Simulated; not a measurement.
Tl2S:

```
Tl S
1.0
     4.05000    0.00000    0.00000
    -2.02500    3.50740    0.00000
     0.00000    0.00000    6.06333
Tl S
2 1
Direct
  0.66667 0.33333 0.27420
  0.33333 0.66667 0.72580
  0.00000 0.00000 0.00000
```

The cell comes from a database or a generator and needn't be the stable form of this composition.

```yaml
Program: an electronic-structure code
Task: single point
Functional: PBE
Potentials_or_basis: all-electron LAPW, scalar-relativistic
Cutoff: 191 eV (chosen from the basis error)
Basis_error_allowed: 0.001 eV/atom
k_mesh: 8 × 8 × 5
Occupations: fermi-dirac, width 0.05 eV
Spin: no spin polarisation
```

On this cell: pressure 3.6 GPa; largest force 0.158 eV/Å; band gap on the k mesh none (metal or under the smearing width).

The same run follows on a disturbed copy (atoms moved at random, drawn with an rms of 0.05 Å):

```
CELL_PARAMETERS angstrom
4.05000 0.00000 0.00000
-2.02500 3.50740 0.00000
0.00000 0.00000 6.06333
ATOMIC_POSITIONS crystal
Tl 0.67366 0.33851 0.26371
Tl 0.32460 0.66019 0.73228
S 0.00736 0.00860 0.99351
```

Task: What does the disturbed cell give?

Result: The energy (extrapolated to zero smearing) moves by +12.7 meV/atom; pressure 4.6 GPa; largest force 0.576 eV/Å; band gap on the k mesh none (metal or under the smearing width).

Forces in eV/Å, atoms in the order of the input:
```
Tl  -0.024  0.001  0.432
Tl   0.066  0.107 -0.562
S   -0.043 -0.108  0.130
```

Stress tensor (GPa, compression positive):
```
 4.56 -0.11 -0.19
-0.11  4.81 -0.24
-0.19 -0.24  4.51
```

Of two timed runs behind this (PBE single point; inputs of 3 atoms), the shorter took 16 s of wall time and the longer 1.9 min, on 2 threads of Arm Neoverse V1. Launch command: `dft run input.yaml --threads 2 --pin off --max-ram 6144MiB --backend cpu --events-out ev --progress --plain --runs-dir out`. The hosts were shared, and the program was a development build.
